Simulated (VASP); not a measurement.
# Al2O3 (R3m) in VASP: single point with LDA

Aim: the single point of Al2O3 with LDA.

Everything below comes from runs of VASP 6.6.1. Logs are shortened: lines on timing, memory, paths and dates and some standing lists are left out, and cuts for length are marked.

## 1. The structure

The structure is trigonal, space group R3m (No. 160). Conventional cell: a = 3.002 Å, b = 3.002 Å, c = 17.300 Å, α = 90.00°, β = 90.00°, γ = 120.00°. Al (site symmetry 3m) is surrounded by 6 O at 1.96 to 1.98 Å. Around Al (site symmetry 3m) lie 5 O at 1.73 to 1.96 Å. O (site symmetry 3m) has 3 Al at 1.73 Å as nearest neighbours. O (site symmetry 3m) has 4 Al at 1.92 to 1.98 Å as nearest neighbours. O (site symmetry 3m) has 4 Al at 1.96 Å as nearest neighbours.

Measurements of this composition are mostly on another form, of space group No. 167.

## 2. Single point, LDA

File INCAR:

```
SYSTEM = Al2O3
PREC = Accurate ; ENCUT = 520
EDIFF = 1E-7 ; ISMEAR = 0
SIGMA = 0.05 ; LREAL = .False.
LASPH = .True. ; NELM = 100
ALGO = Normal ; ISIF = 2
LWAVE = .False. ; LCHARG = .True.
GGA = CA ; LELF = .True.
LVHAR = .True. ; NBANDS = 20
```

File KPOINTS:

```
Automatic mesh
0
Gamma
  9 9 9
  0 0 0
```

File POSCAR:

```
Al2O3
1.0
    1.5008432480      0.8665122532      5.7667137800
   -1.5008432480      0.8665122532      5.7667137800
    0.0000000000     -1.7330245065      5.7667137800
Al O
2 3
Direct
    0.8070612800      0.8070612800      0.8070612800
    0.3067396100      0.3067396100      0.3067396100
    0.9718274100      0.9718274100      0.9718274100
    0.4178758700      0.4178758700      0.4178758700
    0.1934948100      0.1934948100      0.1934948100
```

Potentials or basis: VASP PAW LDA potentials, release 64 (Al, O).

The run is started by

```bash
cat potpaw_LDA.64/Al/POTCAR potpaw_LDA.64/O/POTCAR > POTCAR
mpirun -np 1 vasp_std > vasp.out
```

OUTCAR:

```text
SYSTEM = Al2O3
   PREC = Accurate
   ENCUT = 520
   EDIFF = 1E-7
   ISMEAR = 0
   LREAL = .False.
   LASPH = .True.
   NELM = 100
   ISIF = 2
   GGA = CA

 ion  position               nearest neighbor table
   1  0.807  0.807  0.807-   5 1.96   5 1.96   5 1.96   4 1.98   4 1.98   4 1.98   2 3.36   2 3.36
                             2 3.36
   2  0.307  0.307  0.307-   3 1.73   3 1.73   3 1.73   4 1.92   5 1.96   1 3.36   1 3.36   1 3.36

   3  0.972  0.972  0.972-   2 1.73   2 1.73   2 1.73
   4  0.418  0.418  0.418-   2 1.92   1 1.98   1 1.98   1 1.98
   5  0.193  0.193  0.193-   2 1.96   1 1.96   1 1.96   1 1.96

  LATTYP: Found a trigonal (rhomboedric) cell.
 ALAT       =     6.0214916558
 COS(alpha) =     0.8757511181

  Lattice vectors:

 A1 = (   1.5008432480,   0.8665122532,   5.7667137800)
 A2 = (  -1.5008432480,   0.8665122532,   5.7667137800)
 A3 = (   0.0000000000,  -1.7330245065,   5.7667137800)

Analysis of symmetry for initial positions (statically):
=====================================================================
 Subroutine PRICEL returns:
 Original cell was already a primitive cell.

 Routine SETGRP: Setting up the symmetry group for a
 trigonal (rhombohedral) supercell.

 Subroutine GETGRP returns: Found  6 space group operations
 (whereof  6 operations were pure point group operations)
 out of a pool of 12 trial point group operations.

The static configuration has the point symmetry C_3v.

Analysis of symmetry for dynamics (positions and initial velocities):
=====================================================================
 Subroutine PRICEL returns:
 Original cell was already a primitive cell.

 Routine SETGRP: Setting up the symmetry group for a
 trigonal (rhombohedral) supercell.

 Subroutine GETGRP returns: Found  6 space group operations
 (whereof  6 operations were pure point group operations)
 out of a pool of 12 trial point group operations.

The dynamic configuration has the point symmetry C_3v.

 Subroutine INISYM returns: Found  6 space group operations
 (whereof  6 operations are pure point group operations),
 and found     1 'primitive' translations

----------------------------------------------------------------------------------------

                                     Primitive cell

  volume of cell :      44.9976

  direct lattice vectors                    reciprocal lattice vectors
     1.500843248  0.866512253  5.766713780     0.333146050  0.192341962  0.057802996
    -1.500843248  0.866512253  5.766713780    -0.333146050  0.192341962  0.057802996
     0.000000000 -1.733024507  5.766713780     0.000000000 -0.384683923  0.057802996

  length of vectors
     6.021491656  6.021491656  6.021491656     0.389002452  0.389002452  0.389002452

  position of ions in fractional coordinates (direct lattice)
     0.807061280  0.807061280  0.807061280
     0.306739610  0.306739610  0.306739610
     0.971827410  0.971827410  0.971827410
     0.417875870  0.417875870  0.417875870
     0.193494810  0.193494810  0.193494810

  ion indices of the primitive-cell ions
   primitive index   ion index
                 1           1
                 2           2
                 3           3
                 4           4
                 5           5

----------------------------------------------------------------------------------------

 KPOINTS: Automatic mesh

Automatic generation of k-mesh.
 Grid dimensions read from file:
 generate k-points for:    9    9    9

 Generating k-lattice:

  Cartesian coordinates                     Fractional coordinates (reciprocal lattice)
     0.037016228  0.021371329  0.006422555     0.111111111  0.000000000  0.000000000
    -0.037016228  0.021371329  0.006422555     0.000000000  0.111111111  0.000000000
     0.000000000 -0.042742658  0.006422555     0.000000000  0.000000000  0.111111111

  Length of vectors
     0.043222495  0.043222495  0.043222495

  Shift w.r.t. Gamma in fractional coordinates (k-lattice)
     0.000000000  0.000000000  0.000000000

 Subroutine IBZKPT returns following result:
 ===========================================

 Found     85 irreducible k-points:

 Following reciprocal coordinates:
            Coordinates               Weight
  0.000000  0.000000  0.000000      1.000000
  0.111111 -0.000000 -0.000000      6.000000
  0.222222 -0.000000  0.000000      6.000000
  0.333333 -0.000000  0.000000      6.000000
  0.444444 -0.000000  0.000000      6.000000
  0.111111  0.111111  0.000000      6.000000
[... 16 lines left out ...]
 -0.333333  0.333333  0.000000      6.000000
  0.444444  0.444444  0.000000      6.000000
 [... further k-points ...]
   k-points           NKPTS =     85   k-points in BZ     NKDIM =     85   number of bands    NBANDS=     20
   number of dos      NEDOS =    301   number of ions     NIONS =      5
   total plane-waves  NPLWV = 110592
   dimension x,y,z NGX =    48 NGY =   48 NGZ =   48
   dimension x,y,z NGXF=    96 NGYF=   96 NGZF=   96
   ions per type =               2   3
   NGX,Y,Z   is equivalent  to a cutoff of  13.25, 13.25, 13.25 a.u.
   NGXF,Y,Z  is equivalent  to a cutoff of  26.50, 26.50, 26.50 a.u.
 SYSTEM =  Al2O3
   PREC   = accura    normal or accurate (medium, high low for compatibility)
   ISTART =      0    job   : 0-new  1-cont  2-samecut
   ICHARG =      2    charge: 1-file 2-atom 10-const
   ISPIN  =      1    spin polarized calculation?
   LNONCOLLINEAR =      F non collinear calculations
   LSORBIT =      F    spin-orbit coupling
   LASPH  =      T    aspherical Exc in radial PAW
   ENCUT  =  520.0 eV  38.22 Ry    6.18 a.u.  11.20 11.20 11.20*2*pi/ulx,y,z
   NELM   =    100;   NELMIN=  2; NELMDL= -5     # of ELM steps
   EDIFF  = 0.1E-06   stopping-criterion for ELM
   LREAL  =      F    real-space projection
   EDIFFG = 0.1E-05   stopping-criterion for IOM
   NSW    =      0    number of steps for IOM
   IBRION =     -1    ionic relax: 0-MD 1-quasi-New 2-CG
   NFREE  =      0    steps in history (QN), initial steepest desc. (CG)
   ISIF   =      2    stress and relaxation
   ISYM   =      2    0-nonsym 1-usesym 2-fastsym
   POTIM  = 0.5000    time-step for ionic-motion
   TEBEG  =    0.0;   TEEND  =   0.0 temperature during run
   PSTRESS=    0.0 pullay stress
   NELECT =      24.0000    total number of electrons
   NUPDOWN=      -1.0000    fix difference up-down
   EMIN   =  10.00;   EMAX   =-10.00  energy-range for DOS
   EFERMI =   0.00;   METHOD = LEGACY
   ISMEAR =     0;   SIGMA  =   0.05  broadening in eV -4-tet -1-fermi 0-gaus
   EFERMI_NEDOS =   21; number of points for ismear=-14 and -15
   IALGO  =     38    algorithm
   IMIX   =      4    mixing-type and parameters
     AMIX     =   0.40;   BMIX     =  1.00
     AMIX_MAG =   1.60;   BMIX_MAG =  1.00
  volume/ion in A,a.u.               =       9.00        60.73
  Fermi-wavevector in a.u.,A,eV,Ry     =   1.327645  2.508886 23.982196  1.762642
  Thomas-Fermi vector in A             =   2.456942
   LORBIT       =      0    0 simple, 1 ext, 2 COOP (PROOUT), +10 PAW based schemes
   GGA     = CA    functional components
   LHFCALC =     F    Hartree Fock is set to
   AEXX    =    0.0000 exact exchange contribution
   IVDW    =     0    specifies the selected vdW correction
   LEPSILON=     F    determine dielectric tensor
   LRPA    =     F    only Hartree local field effects (RPA)
 non-spin polarized calculation
 Gauss-broadening in eV      SIGMA  =   0.05
  energy-cutoff  :      520.00
  volume of cell :       45.00
 maximum number of plane-waves:      1236
 NGX is ok and might be reduce to    48
   NGX = 23   NGY = 23   NGZ = 23

 number of electron      24.0000000 magnetization

 Free energy of the ion-electron system (eV)
  ---------------------------------------------------
  ext. energy  EPLUGINS =         0.00000000
  ---------------------------------------------------
  free energy    TOTEN  =       -40.95962967 eV

  energy without entropy =      -40.95962967  energy(sigma->0) =      -40.95962967

 E-fermi :   6.2554     XC(G=0): -11.8385

 val. band max:        6.0273122399   @ k =   0.0000   0.0000   0.0000
 cond. band min:      10.2472255854   @ k =   0.0000   0.0000   0.0000
 fundamental gap:      4.2199133455
 Fermi energy:         6.2554253979

 k-point     1 :       0.0000    0.0000    0.0000
  band No.  band energies     occupation
      1     -13.5909      2.00000
      2     -11.7845      2.00000
      3     -10.6140      2.00000
      4       0.9600      2.00000
      5       1.5146      2.00000
      6       2.1185      2.00000
[... 12 lines left out ...]
     19      19.7279      0.00000
     20      19.7279      0.00000

 k-point     2 :       0.1111   -0.0000   -0.0000
  band No.  band energies     occupation
      1     -13.4587      2.00000
      2     -11.7116      2.00000
      3     -10.5587      2.00000
      4       0.6261      2.00000
      5       1.4112      2.00000
      6       2.0390      2.00000
[... 12 lines left out ...]
     19      19.7718      0.00000
     20      20.0641      0.00000

 k-point     3 :       0.2222   -0.0000    0.0000
  band No.  band energies     occupation
      1     -13.0952      2.00000
      2     -11.5128      2.00000
      3     -10.4383      2.00000
      4      -0.1141      2.00000
      5       1.0188      2.00000
      6       1.8483      2.00000
[... 12 lines left out ...]
     19      19.6644      0.00000
     20      20.1623      0.00000

 k-point     4 :       0.3333   -0.0000    0.0000
  band No.  band energies     occupation
      1     -12.6136      2.00000
      2     -11.2445      2.00000
      3     -10.3691      2.00000
      4      -0.9150      2.00000
      5       0.5223      2.00000
      6       1.3920      2.00000
[... 12 lines left out ...]
     19      19.6852      0.00000
     20      20.7703      0.00000

 k-point     5 :       0.4444   -0.0000    0.0000
  band No.  band energies     occupation
      1     -12.2403      2.00000
      2     -10.9996      2.00000
      3     -10.4273      2.00000
      4      -1.4273      2.00000
      5       0.2135      2.00000
      6       0.8730      2.00000
[... 12 lines left out ...]
     19      19.9800      0.00000
     20      20.6959      0.00000

 k-point     6 :       0.1111    0.1111    0.0000
  band No.  band energies     occupation
      1     -13.4511      2.00000
      2     -11.7409      2.00000
      3     -10.5342      2.00000
      4       0.5880      2.00000
      5       1.4175      2.00000
      6       2.0335      2.00000
[... 12 lines left out ...]
     19      19.8056      0.00000
     20      20.0773      0.00000

 k-point     7 :       0.2222    0.1111    0.0000
  band No.  band energies     occupation
      1     -13.1970      2.00000
      2     -11.6229      2.00000
      3     -10.4338      2.00000
      4       0.1511      2.00000
      5       1.1178      2.00000
      6       1.7066      2.00000
[... 12 lines left out ...]
     19      19.4152      0.00000
     20      20.2111      0.00000
[... 277 lines left out ...]
 k-point    20 :       0.3333    0.3333    0.0000
  band No.  band energies     occupation
      1     -12.5763      2.00000
      2     -11.3479      2.00000
      3     -10.3030      2.00000
      4      -0.8238      2.00000
      5       0.3756      2.00000
      6       1.2445      2.00000
[... 12 lines left out ...]
     19      19.0889      0.00000
     20      20.4571      0.00000

 k-point    21 :       0.4444    0.3333    0.0000
  band No.  band energies     occupation
      1     -12.3138      2.00000
      2     -11.1432      2.00000
      3     -10.3492      2.00000
      4      -1.0420      2.00000
      5       0.1825      2.00000
      6       0.7984      2.00000
[... 12 lines left out ...]
     19      19.0633      0.00000
     20      20.7070      0.00000

 k-point    22 :      -0.4444    0.3333    0.0000
  band No.  band energies     occupation
      1     -12.0847      2.00000
      2     -10.8658      2.00000
      3     -10.4719      2.00000
      4      -0.9655      2.00000
      5      -0.0802      2.00000
      6       0.6203      2.00000
[... 12 lines left out ...]
     19      19.2695      0.00000
     20      20.5378      0.00000

 k-point    23 :      -0.3333    0.3333    0.0000
  band No.  band energies     occupation
      1     -11.9952      2.00000
      2     -10.6797      2.00000
      3     -10.5873      2.00000
      4      -0.6594      2.00000
      5      -0.4692      2.00000
      6       0.6025      2.00000
[... 12 lines left out ...]
     19      19.8999      0.00000
     20      20.1686      0.00000

 k-point    24 :       0.4444    0.4444    0.0000
  band No.  band energies     occupation
      1     -12.2152      2.00000
      2     -11.0471      2.00000
      3     -10.4135      2.00000
      4      -1.3247      2.00000
      5      -0.0822      2.00000
      6       1.0126      2.00000
[... 12 lines left out ...]
     19      19.1806      0.00000
     20      21.0110      0.00000

 [... further k-points ...]

------------------------ aborting loop because EDIFF is reached ----------------------------------------

  FORCE on cell =-STRESS in cart. coord.  units (eV):
  Direction    XX          YY          ZZ          XY          YZ          ZX
  --------------------------------------------------------------------------------------
  -------------------------------------------------------------------------------------
  Total       -0.7176270     -0.7176270     -1.1027509      0.0000000      0.0000000      0.0000000
  in kB      -25.5516906    -25.5516906    -39.2643406      0.0000000      0.0000000      0.0000000
  external PRESSURE =     -30.1225739 kB  Pullay stress =       0.0000000 kB

 VOLUME and BASIS-vectors are now :
 -----------------------------------------------------------------------------
  energy-cutoff  :      520.00
  volume of cell :       45.00
      direct lattice vectors                 reciprocal lattice vectors
     1.500843248  0.866512253  5.766713780     0.333146050  0.192341962  0.057802996
    -1.500843248  0.866512253  5.766713780    -0.333146050  0.192341962  0.057802996
     0.000000000 -1.733024507  5.766713780     0.000000000 -0.384683923  0.057802996

 POSITION                                       TOTAL-FORCE (eV/Angst)
 -----------------------------------------------------------------------------------
      0.00000     -0.00000     13.96227         0.000000      0.000000     -0.020281
      0.00000     -0.00000      5.30664         0.000000     -0.000000      0.002584
      0.00000     -0.00000     16.81275         0.000000      0.000000     -0.001838
      0.00000     -0.00000      7.22931         0.000000     -0.000000      0.013339
      0.00000     -0.00000      3.34749         0.000000     -0.000000      0.006196
 -----------------------------------------------------------------------------------
    total drift:                                0.000000     -0.000000     -0.000076

  FREE ENERGIE OF THE ION-ELECTRON SYSTEM (eV)
  ---------------------------------------------------
  free  energy   TOTEN  =       -40.9596296748 eV

  energy  without entropy=      -40.9596296748  energy(sigma->0) =      -40.95962967
```

Wall time 2.5 min (1 thread of Intel Xeon Platinum 8488C (Sapphire Rapids), shared host); peak memory 0.26 GiB.

What came out:

| Quantity | Value |
| --- | --- |
| Free energy | -40.9596 eV |
| Pressure | -3.0 GPa |
| Largest force | 0.020 eV/Å |
| Band gap on the k mesh | 4.22 eV, direct |

Forces in eV/Å, atoms in the order of the input:
```
Al   0.000  0.000 -0.020
Al   0.000  0.000  0.003
O    0.000  0.000 -0.002
O    0.000  0.000  0.013
O    0.000  0.000  0.006
```

Stress tensor (GPa, compression positive):
```
-2.56  0.00  0.00
 0.00 -2.56  0.00
 0.00  0.00 -3.93
```

Levels at points of the mesh, in eV from the valence-band top:
```
           k point  band 9  band 10  band 11  band 12  band 13  band 14  band 15  band 16
(0.00, 0.00, 0.00)   -1.93    -1.04    -1.04     0.00     4.22     7.50     7.68    12.22
```

Caveat: an odd mesh through Γ misses points on the zone boundary, where band edges often lie.
